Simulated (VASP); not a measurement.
# Deformation potentials for 5 systems

LDA, deformation potentials by finite strains, VASP 6.6.1. Variation: hydrostatic, xx deformation; Step (strain; for the hydrostatic kind the relative change of volume): 0.01; Strains: hydrostatic, xx. Cutoff, mesh and other numerical settings are chosen for each system.

| System | Space group | Gap deformation potential per relative change of volume (eV) | The same for the direct gap at Gamma per relative change of volume (eV) |
|---|---|---|---|
| C | Fd-3m | -2.42 | -2.86 |
| MgO | Fm-3m | -10.36 | -10.36 |
| PbF₂ | Fm-3m | 0.46 | -7.25 |
| Si | Fd-3m | 1.64 | -0.41 |
| MgS | Fm-3m | -2.06 | -8.35 |

Limits: Shifts of single edges take the deepest core levels as the reference, which a strain moves a little too; noted for C, Si: edges are followed at points of the search mesh, which may miss the true minimum; spin-orbit coupling is left out, which matters most with heavy elements.

## Input for Si (Fd-3m)

INCAR.step1:
```
PREC = Accurate
ENCUT = 320
EDIFF = 1E-8
LREAL = False
LASPH = True
LWAVE = False
LCHARG = False
ALGO = Normal
NELM = 100
ISMEAR = 0
SIGMA = 0.01
EFERMI = MIDGAP
GGA = CA
IBRION = 2
ISIF = 3
NSW = 60
EDIFFG = -0.001
```

INCAR.step2, as INCAR.step1 but for:
```
- IBRION = 2
- ISIF = 3
- NSW = 60
- EDIFFG = -0.001
+ ISYM = 0
+ NBANDS = 12
```

INCAR.step3, as INCAR.step2 but for:
```
- ISYM = 0
+ ICORELEVEL = 1
```

INCAR.step5, as INCAR.step3 but for:
```
- ICORELEVEL = 1
- NBANDS = 12
+ IBRION = 2
+ ISIF = 2
+ NSW = 40
+ EDIFFG = -0.001
```

KPOINTS.step1:
```
k-points
0
Gamma
  10 10 10
```

KPOINTS.step3:
```
k-points
0
Gamma
  7 7 7
```

KPOINTS_OPT:
```
Gamma, valence top, conduction bottom
5
Reciprocal
 0.0000000000  0.0000000000  0.0000000000 1
 0.0000000000  0.0000000000  0.0000000000 1
 0.4000000000  0.4000000000  0.0000000000 1
 0.0000000000  0.4000000000  0.4000000000 1
 0.4000000000  0.0000000000  0.4000000000 1
```

POSCAR.step1:
```
Si
1.0
    0.0000000000      2.7218511865      2.7218511865
    2.7218511865      0.0000000000      2.7218511865
    2.7218511865      2.7218511865      0.0000000000
Si
2
Direct
    0.5000000000      0.5000000000      0.5000000000
    0.7500000000      0.7500000000      0.7500000000
```

POSCAR.step2:
```
Si
 1.0000000000000000
     0.0000000000000000    2.7007633998638916    2.7007633998638916
     2.7007633998638916    0.0000000000000000    2.7007633998638916
     2.7007633998638916    2.7007633998638916    0.0000000000000000
 Si
   2
Direct
  0.5000000000000000  0.5000000000000000  0.5000000000000000
  0.7500000000000000  0.7500000000000000  0.7500000000000000
```

POSCAR.step3:
```
Si
 1.0000000000000000
     0.0000000000000000    2.6917758427812934    2.6917758427812934
     2.6917758427812934    0.0000000000000000    2.6917758427812934
     2.6917758427812934    2.6917758427812934    0.0000000000000000
 Si
   2
Direct
  0.5000000000000000  0.5000000000000000  0.5000000000000000
  0.7500000000000000  0.7500000000000000  0.7500000000000000
```

POSCAR.step4:
```
Si
 1.0000000000000000
     0.0000000000000000    2.7097809654564959    2.7097809654564959
     2.7097809654564959    0.0000000000000000    2.7097809654564959
     2.7097809654564959    2.7097809654564959    0.0000000000000000
 Si
   2
Direct
  0.5000000000000000  0.5000000000000000  0.5000000000000000
  0.7500000000000001  0.7500000000000001  0.7500000000000001
```

POSCAR.step5:
```
Si
 1.0000000000000000
     0.0000000000000000    2.7007633998638916    2.7007633998638916
     2.6737557658652524    0.0000000000000000    2.7007633998638916
     2.6737557658652524    2.7007633998638916    0.0000000000000000
 Si
   2
Direct
  0.5000000000000001  0.4999999999999999  0.4999999999999999
  0.7500000000000000  0.7500000000000000  0.7500000000000000
```

POSCAR.step6:
```
Si
   1.00000000000000
     0.0000000000000000    2.7007633998638916    2.7007633998638916
     2.6737557658652524    0.0000000000000000    2.7007633998638916
     2.6737557658652524    2.7007633998638916    0.0000000000000000
  Si
     2
Direct
     0.5000000000000000    0.5000000000000000    0.5000000000000000
     0.7500000000000000    0.7500000000000000    0.7500000000000000
```

POSCAR.step7:
```
Si
 1.0000000000000000
     0.0000000000000000    2.7007633998638916    2.7007633998638916
     2.7277710338625307    0.0000000000000000    2.7007633998638916
     2.7277710338625307    2.7007633998638916    0.0000000000000000
 Si
   2
Direct
  0.5000000000000000  0.5000000000000000  0.5000000000000000
  0.7500000000000000  0.7499999999999999  0.7500000000000000
```

POSCAR.step8:
```
Si
   1.00000000000000
     0.0000000000000000    2.7007633998638916    2.7007633998638916
     2.7277710338625307    0.0000000000000000    2.7007633998638916
     2.7277710338625307    2.7007633998638916    0.0000000000000000
  Si
     2
Direct
     0.5000000000000000    0.5000000000000000    0.5000000000000000
     0.7500000000000000    0.7500000000000000    0.7500000000000000
```

Commands (each step's output is kept before the next begins):
```
cat potpaw_LDA.64/Si/POTCAR > POTCAR
cp INCAR.step1 INCAR
cp KPOINTS.step1 KPOINTS
cp POSCAR.step1 POSCAR
mpirun -np 2 vasp_std > vasp.out
cp CONTCAR POSCAR
cp INCAR.step2 INCAR
cp POSCAR.step2 POSCAR
mpirun -np 2 vasp_std > vasp.out
cp INCAR.step3 INCAR
cp KPOINTS.step3 KPOINTS
cp POSCAR.step3 POSCAR
mpirun -np 2 vasp_std > vasp.out
cp POSCAR.step4 POSCAR
mpirun -np 2 vasp_std > vasp.out
cp INCAR.step5 INCAR
cp POSCAR.step5 POSCAR
mpirun -np 2 vasp_std > vasp.out
cp INCAR.step3 INCAR
cp POSCAR.step6 POSCAR
mpirun -np 2 vasp_std > vasp.out
cp INCAR.step5 INCAR
cp POSCAR.step7 POSCAR
mpirun -np 2 vasp_std > vasp.out
cp INCAR.step3 INCAR
cp POSCAR.step8 POSCAR
mpirun -np 2 vasp_std > vasp.out
```

Run times: 5 timed runs behind this (inputs of 2 to 3 atoms) took 2 to 4.4 min of wall time each (median 2.7 min), on 2 MPI ranks of various Intel Xeon processors. The hosts were shared with other jobs.
